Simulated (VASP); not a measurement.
# GeSe (Fm-3m) in VASP: notebook

The runs below take GeSe through single point, with PBE+D3(BJ).

Program: VASP 6.6.1. These are calculated values, not measurements. Logs are shortened: lines on timing, memory, paths and dates and some standing lists are left out, and cuts for length are marked.

## (1) Starting point

It takes space group Fm-3m (No. 225, cubic). The conventional cell has a = 5.617 Å, b = 5.617 Å, c = 5.617 Å, α = 90.00°, β = 90.00°, γ = 90.00°. Around Ge (site symmetry m-3m) lie 6 Se at 2.81 Å. Se (site symmetry m-3m) has 6 Ge at 2.81 Å as nearest neighbours.

Measurements of this composition are mostly on another form, of space group No. 62.

## (2) Single point, PBE+D3(BJ)

Input file INCAR:

```
  ALGO = Normal
  EDIFF = 1E-7
  ENCUT = 520
  GGA = PE
  ISIF = 2
  ISMEAR = 0
  IVDW = 12
  LASPH = True
  LCHARG = True
  LELF = True
  LREAL = False
  LVHAR = True
  LWAVE = False
  NBANDS = 17
  NELM = 100
  PREC = Accurate
  SIGMA = 0.03
```

Input file KPOINTS:

```
k-points
0
Gamma
  12 12 12
```

Input file POSCAR:

```
GeSe
1.0
    0.0000000000      2.8084536552      2.8084536552
    2.8084536552      0.0000000000      2.8084536552
    2.8084536552      2.8084536552      0.0000000000
Ge Se
1 1
Direct
    0.0000000000      0.0000000000      0.0000000000
    0.5000000000      0.5000000000      0.5000000000
```

Potentials or basis: VASP PAW PBE potentials, release 64 (Ge_d, Se).

On the command line:

```bash
> cat potpaw_PBE.64/Ge_d/POTCAR potpaw_PBE.64/Se/POTCAR > POTCAR
> mpirun -np 1 vasp_std > vasp.out
```

OUTCAR:

```text
EDIFF = 1E-7
   ENCUT = 520
   GGA = PE
   ISIF = 2
   ISMEAR = 0
   IVDW = 12
   LASPH = True
   LREAL = False
   NELM = 100
   PREC = Accurate
 IVDW          = 12

 ion  position               nearest neighbor table
   1  0.000  0.000  0.000-   2 2.81   2 2.81   2 2.81   2 2.81   2 2.81   2 2.81
   2  0.500  0.500  0.500-   1 2.81   1 2.81   1 2.81   1 2.81   1 2.81   1 2.81

  LATTYP: Found a face centered cubic cell.
 ALAT       =     5.6169073104

  Lattice vectors:

 A1 = (   0.0000000000,   2.8084536552,   2.8084536552)
 A2 = (   2.8084536552,   0.0000000000,   2.8084536552)
 A3 = (   2.8084536552,   2.8084536552,   0.0000000000)

Analysis of symmetry for initial positions (statically):
=====================================================================
 Subroutine PRICEL returns:
 Original cell was already a primitive cell.

 Routine SETGRP: Setting up the symmetry group for a
 face centered cubic supercell.

 Subroutine GETGRP returns: Found 48 space group operations
 (whereof 48 operations were pure point group operations)
 out of a pool of 48 trial point group operations.

The static configuration has the point symmetry O_h .

Analysis of symmetry for dynamics (positions and initial velocities):
=====================================================================
 Subroutine PRICEL returns:
 Original cell was already a primitive cell.

 Routine SETGRP: Setting up the symmetry group for a
 face centered cubic supercell.

 Subroutine GETGRP returns: Found 48 space group operations
 (whereof 48 operations were pure point group operations)
 out of a pool of 48 trial point group operations.

The dynamic configuration has the point symmetry O_h .

 Subroutine INISYM returns: Found 48 space group operations
 (whereof 48 operations are pure point group operations),
 and found     1 'primitive' translations

----------------------------------------------------------------------------------------

                                     Primitive cell

  volume of cell :      44.3029

  direct lattice vectors                    reciprocal lattice vectors
     0.000000000  2.808453655  2.808453655    -0.178033915  0.178033915  0.178033915
     2.808453655  0.000000000  2.808453655     0.178033915 -0.178033915  0.178033915
     2.808453655  2.808453655  0.000000000     0.178033915  0.178033915 -0.178033915

  length of vectors
     3.971753248  3.971753248  3.971753248     0.308363787  0.308363787  0.308363787

  position of ions in fractional coordinates (direct lattice)
     0.000000000  0.000000000  0.000000000
     0.500000000  0.500000000  0.500000000

  ion indices of the primitive-cell ions
   primitive index   ion index
                 1           1
                 2           2

----------------------------------------------------------------------------------------

 KPOINTS: k-points

Automatic generation of k-mesh.
 Grid dimensions read from file:
 generate k-points for:   12   12   12

 Generating k-lattice:

  Cartesian coordinates                     Fractional coordinates (reciprocal lattice)
    -0.014836160  0.014836160  0.014836160     0.083333333  0.000000000  0.000000000
     0.014836160 -0.014836160  0.014836160     0.000000000  0.083333333  0.000000000
     0.014836160  0.014836160 -0.014836160     0.000000000  0.000000000  0.083333333

  Length of vectors
     0.025696982  0.025696982  0.025696982

  Shift w.r.t. Gamma in fractional coordinates (k-lattice)
     0.000000000  0.000000000  0.000000000

 Subroutine IBZKPT returns following result:
 ===========================================

 Found     72 irreducible k-points:

 Following reciprocal coordinates:
            Coordinates               Weight
  0.000000  0.000000  0.000000      1.000000
  0.083333  0.000000  0.000000      8.000000
  0.166667  0.000000  0.000000      8.000000
  0.250000  0.000000  0.000000      8.000000
  0.333333  0.000000  0.000000      8.000000
  0.416667  0.000000  0.000000      8.000000
[... 16 lines left out ...]
  0.500000  0.166667  0.000000     24.000000
 -0.416667  0.166667  0.000000     24.000000
 [... further k-points ...]
   k-points           NKPTS =     72   k-points in BZ     NKDIM =     72   number of bands    NBANDS=     17
   number of dos      NEDOS =    301   number of ions     NIONS =      2
   total plane-waves  NPLWV =  27000
   dimension x,y,z NGX =    30 NGY =   30 NGZ =   30
   dimension x,y,z NGXF=    60 NGYF=   60 NGZF=   60
   ions per type =               1   1
   NGX,Y,Z   is equivalent  to a cutoff of  12.56, 12.56, 12.56 a.u.
   NGXF,Y,Z  is equivalent  to a cutoff of  25.11, 25.11, 25.11 a.u.
 SYSTEM =  unknown system
   PREC   = accura    normal or accurate (medium, high low for compatibility)
   ISTART =      0    job   : 0-new  1-cont  2-samecut
   ICHARG =      2    charge: 1-file 2-atom 10-const
   ISPIN  =      1    spin polarized calculation?
   LNONCOLLINEAR =      F non collinear calculations
   LSORBIT =      F    spin-orbit coupling
   LASPH  =      T    aspherical Exc in radial PAW
   ENCUT  =  520.0 eV  38.22 Ry    6.18 a.u.   7.38  7.38  7.38*2*pi/ulx,y,z
   NELM   =    100;   NELMIN=  2; NELMDL= -5     # of ELM steps
   EDIFF  = 0.1E-06   stopping-criterion for ELM
   LREAL  =      F    real-space projection
   EDIFFG = 0.1E-05   stopping-criterion for IOM
   NSW    =      0    number of steps for IOM
   IBRION =     -1    ionic relax: 0-MD 1-quasi-New 2-CG
   NFREE  =      0    steps in history (QN), initial steepest desc. (CG)
   ISIF   =      2    stress and relaxation
   ISYM   =      2    0-nonsym 1-usesym 2-fastsym
   POTIM  = 0.5000    time-step for ionic-motion
   TEBEG  =    0.0;   TEEND  =   0.0 temperature during run
   PSTRESS=    0.0 pullay stress
   NELECT =      20.0000    total number of electrons
   NUPDOWN=      -1.0000    fix difference up-down
   EMIN   =  10.00;   EMAX   =-10.00  energy-range for DOS
   EFERMI =   0.00;   METHOD = LEGACY
   ISMEAR =     0;   SIGMA  =   0.03  broadening in eV -4-tet -1-fermi 0-gaus
   EFERMI_NEDOS =   21; number of points for ismear=-14 and -15
   IALGO  =     38    algorithm
   IMIX   =      4    mixing-type and parameters
     AMIX     =   0.40;   BMIX     =  1.00
     AMIX_MAG =   1.60;   BMIX_MAG =  1.00
  volume/ion in A,a.u.               =      22.15       149.49
  Fermi-wavevector in a.u.,A,eV,Ry     =   1.255859  2.373230 21.458864  1.577182
  Thomas-Fermi vector in A             =   2.389595
   LORBIT       =      0    0 simple, 1 ext, 2 COOP (PROOUT), +10 PAW based schemes
   GGA     = PE    functional components
   LHFCALC =     F    Hartree Fock is set to
   AEXX    =    0.0000 exact exchange contribution
   IVDW    =    12    specifies the selected vdW correction
   LEPSILON=     F    determine dielectric tensor
   LRPA    =     F    only Hartree local field effects (RPA)
 non-spin polarized calculation
 Gauss-broadening in eV      SIGMA  =   0.03
  energy-cutoff  :      520.00
  volume of cell :       44.30
 maximum number of plane-waves:      1243
 NGX is ok and might be reduce to    30
   NGX = 15   NGY = 15   NGZ = 15

 number of electron      20.0000016 magnetization

 Free energy of the ion-electron system (eV)
  ---------------------------------------------------
  ext. energy  EPLUGINS =         0.00000000
  ---------------------------------------------------
  free energy    TOTEN  =        -8.44207116 eV

  energy without entropy =       -8.44207076  energy(sigma->0) =       -8.44207096

 E-fermi :   5.3504     XC(G=0): -10.1455

 val. band max:        5.2815311335   @ k =   0.5000   0.0000   0.0000
 cond. band min:       5.4192721840   @ k =   0.5000   0.0000   0.0000
 fundamental gap:      0.1377410505
 Fermi energy:         5.3504016614

 k-point     1 :       0.0000    0.0000    0.0000
  band No.  band energies     occupation
      1     -19.8983      2.00000
      2     -19.8983      2.00000
      3     -19.8956      2.00000
      4     -19.8956      2.00000
      5     -19.8956      2.00000
      6      -9.6673      2.00000
[... 9 lines left out ...]
     16      11.2409      0.00000
     17      13.6241      0.00000

 k-point     2 :       0.0833    0.0000    0.0000
  band No.  band energies     occupation
      1     -19.8985      2.00000
      2     -19.8985      2.00000
      3     -19.8955      2.00000
      4     -19.8953      2.00000
      5     -19.8953      2.00000
      6      -9.5982      2.00000
[... 9 lines left out ...]
     16      11.4311      0.00000
     17      14.1944      0.00000

 k-point     3 :       0.1667    0.0000    0.0000
  band No.  band energies     occupation
      1     -19.8989      2.00000
      2     -19.8989      2.00000
      3     -19.8953      2.00000
      4     -19.8945      2.00000
      5     -19.8945      2.00000
      6      -9.3964      2.00000
[... 9 lines left out ...]
     16      11.9651      0.00000
     17      15.5437      0.00000

 k-point     4 :       0.2500    0.0000    0.0000
  band No.  band energies     occupation
      1     -19.8996      2.00000
      2     -19.8996      2.00000
      3     -19.8950      2.00000
      4     -19.8933      2.00000
      5     -19.8933      2.00000
      6      -9.0812      2.00000
[... 9 lines left out ...]
     16      12.8114      0.00000
     17      17.2767      0.00000
[... 343 lines left out ...]
      1     -19.9028      2.00000
      2     -19.8988      2.00000
      3     -19.8952      2.00000
      4     -19.8918      2.00000
      5     -19.8907      2.00000
      6      -8.4023      2.00000
[... 9 lines left out ...]
     16      16.3068      0.00000
     17      17.0826      0.00000

 k-point    23 :       0.5000    0.1667    0.0000
  band No.  band energies     occupation
      1     -19.9028      2.00000
      2     -19.8996      2.00000
      3     -19.8944      2.00000
      4     -19.8916      2.00000
      5     -19.8904      2.00000
      6      -8.1277      2.00000
[... 9 lines left out ...]
     16      16.7968      0.00000
     17      17.1652      0.00000

 k-point    24 :      -0.4167    0.1667    0.0000
  band No.  band energies     occupation
      1     -19.9023      2.00000
      2     -19.9001      2.00000
      3     -19.8939      2.00000
      4     -19.8916      2.00000
      5     -19.8907      2.00000
      6      -8.0804      2.00000
[... 9 lines left out ...]
     16      15.2600      0.00000
     17      18.1891      0.00000

 [... further k-points ...]

------------------------ aborting loop because EDIFF is reached ----------------------------------------

 Edisp (eV)   -0.69454

 E8    (eV) :    -0.2977

  FORCE on cell =-STRESS in cart. coord.  units (eV):
  Direction    XX          YY          ZZ          XY          YZ          ZX
  --------------------------------------------------------------------------------------
  -------------------------------------------------------------------------------------
  Total      -0.26733    -0.26733    -0.26733     0.00000     0.00000     0.00000
  in kB      -9.66766    -9.66766    -9.66766     0.00000     0.00000     0.00000
  external pressure =       -9.67 kB  Pullay stress =        0.00 kB

 VOLUME and BASIS-vectors are now :
 -----------------------------------------------------------------------------
  energy-cutoff  :      520.00
  volume of cell :       44.30
      direct lattice vectors                 reciprocal lattice vectors
     0.000000000  2.808453655  2.808453655    -0.178033915  0.178033915  0.178033915
     2.808453655  0.000000000  2.808453655     0.178033915 -0.178033915  0.178033915
     2.808453655  2.808453655  0.000000000     0.178033915  0.178033915 -0.178033915

 POSITION                                       TOTAL-FORCE (eV/Angst)
 -----------------------------------------------------------------------------------
      0.00000      0.00000      0.00000         0.000000      0.000000      0.000000
      2.80845      2.80845      2.80845        -0.000000     -0.000000     -0.000000
 -----------------------------------------------------------------------------------
    total drift:                               -0.000000      0.000000      0.000000

  FREE ENERGIE OF THE ION-ELECTRON SYSTEM (eV)
  ---------------------------------------------------
  free  energy   TOTEN  =        -9.1366161322 eV

  energy  without entropy=       -9.1366157292  energy(sigma->0) =       -9.13661593
```

Run time: 25 s. Hardware: 1 thread of Intel Xeon 6975P-C (Granite Rapids), shared host; peak memory 0.21 GiB.

What came out:

```yaml
Free_energy: -9.1366 eV
Pressure: -1.0 GPa
Band_gap_on_the_k_mesh: 0.14 eV, direct
Dispersion_energy_per_atom: -0.347 eV
```

Levels at points of the mesh, in eV from the valence-band top:
| k point | band 7 | band 8 | band 9 | band 10 | band 11 | band 12 | band 13 | band 14 |
| --- | --- | --- | --- | --- | --- | --- | --- | --- |
| (0.00, 0.00, 0.00) | -5.52 | -2.35 | -2.35 | -2.35 | 4.05 | 4.05 | 4.05 | 5.96 |
| (0.50, 0.00, 0.00) | -9.56 | -2.11 | -2.11 | 0.00 | 0.14 | 0.60 | 0.60 | 9.38 |
| (0.50, 0.50, 0.00) | -7.37 | -6.43 | -4.21 | -4.21 | 2.78 | 5.60 | 5.60 | 6.92 |

## (3) Single point, PBE+D3(BJ)

Input file INCAR:

```
  ALGO = Normal
  EDIFF = 1E-6
  ENCUT = 520
  GGA = PE
  ISIF = 2
  ISMEAR = 0
  IVDW = 12
  LASPH = T
  LCHARG = F
  LREAL = F
  LWAVE = F
  NBANDS = 17
  NELM = 100
  PREC = Accurate
  SIGMA = 0.03
```

Input file KPOINTS:

```
k-points
0
Gamma
  10 10 10
```

POSCAR is that of step 2.

Potentials or basis: VASP PAW PBE potentials, release 64 (Ge_d, Se).

On the command line:

```bash
> cat potpaw_PBE.64/Ge_d/POTCAR potpaw_PBE.64/Se/POTCAR > POTCAR
> mpirun -np 1 vasp_std > vasp.out
```

It took 15 s on 1 thread of Intel Xeon 6975P-C (Granite Rapids), shared host; peak memory 0.2 GiB.

Results (log left out):

```
Free energy                : -9.1366 eV
Pressure                   : -1.0 GPa
Band gap on the k mesh     : 0.14 eV, direct
Dispersion energy per atom : -0.347 eV
```

Levels at points of the mesh, in eV from the valence-band top:
| k point | band 7 | band 8 | band 9 | band 10 | band 11 | band 12 | band 13 | band 14 |
| --- | --- | --- | --- | --- | --- | --- | --- | --- |
| (0.00, 0.00, 0.00) | -5.52 | -2.35 | -2.35 | -2.35 | 4.05 | 4.05 | 4.05 | 5.96 |
| (0.50, 0.00, 0.00) | -9.56 | -2.11 | -2.11 | 0.00 | 0.14 | 0.60 | 0.60 | 9.38 |
| (0.50, 0.50, 0.00) | -7.37 | -6.43 | -4.21 | -4.21 | 2.79 | 5.60 | 5.60 | 6.92 |

A k mesh can miss the band edges.
